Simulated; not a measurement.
KCrO2 (R-3m)

All numbers below come from DFT r2SCAN, scalar-relativistic, plane waves, PAW.

Plane waves to 500 eV, a k mesh through Γ of 12×12×12 on the computed 4-atom cell and Gaussian smearing (0.02 eV); collinear spin from starting moments 0 2.73 0 0 μB.

The structure is relaxed at this level of theory with its symmetry kept. Whether it is the stable form of this composition wasn't checked.

Space group R-3m:H (No. 166). a = 3.057 Å, b = 3.057 Å, c = 17.809 Å, α = 90.00°, β = 90.00°, γ = 120.00°
| atom | site | symmetry | x | y | z |
| --- | --- | --- | --- | --- | --- |
| K | 3a | -3m | 0.0000 | 0.0000 | 0.0000 |
| Cr | 3b | -3m | 0.6667 | 0.3333 | 0.8333 |
| O | 6c | 3m | 0.3333 | 0.6667 | 0.8900 |

Formation energy from the elements' standard states (uncorrected)?

-2.146 eV/atom.

Generalised Kohn–Sham band gap?

2.26 eV, indirect from (0.385, 0.385, -0.464) to F.

Löwdin character of the top 1 eV of the valence band?

Cr 3d 74 %, O 2p 22 %.

Löwdin character of the lowest 1 eV of the conduction band?

Cr 3d 75 %, O 2p 14 %, unprojected 5 %.

Electron masses at the edge by Cartesian direction of the standard setting (m_e; degenerate bands sorted by energy; no spin-orbit coupling)?

x: 1.1; y: 0.73; z: 1.0.

Hole masses at the edge by Cartesian direction of the standard setting (m_e; degenerate bands sorted by energy; no spin-orbit coupling)?

x: 9.3; y: 2.1; z: 6.4.

Bader charges (e)?

K (1 in the cell) 0.81, Cr (1 in the cell) 1.80, O (2 in the cell) -1.31.

Total moment?

3.00 μB per cell.

Site moments (μB; atoms counted from 1 over the whole cell)?

Cr (atom 2) 2.49.

The state reached may not be the lowest one.

Only this magnetic start was tried.

Cost: 3 runs of about 5.6 core-minutes in all, on Arm Neoverse V1 (shared hosts).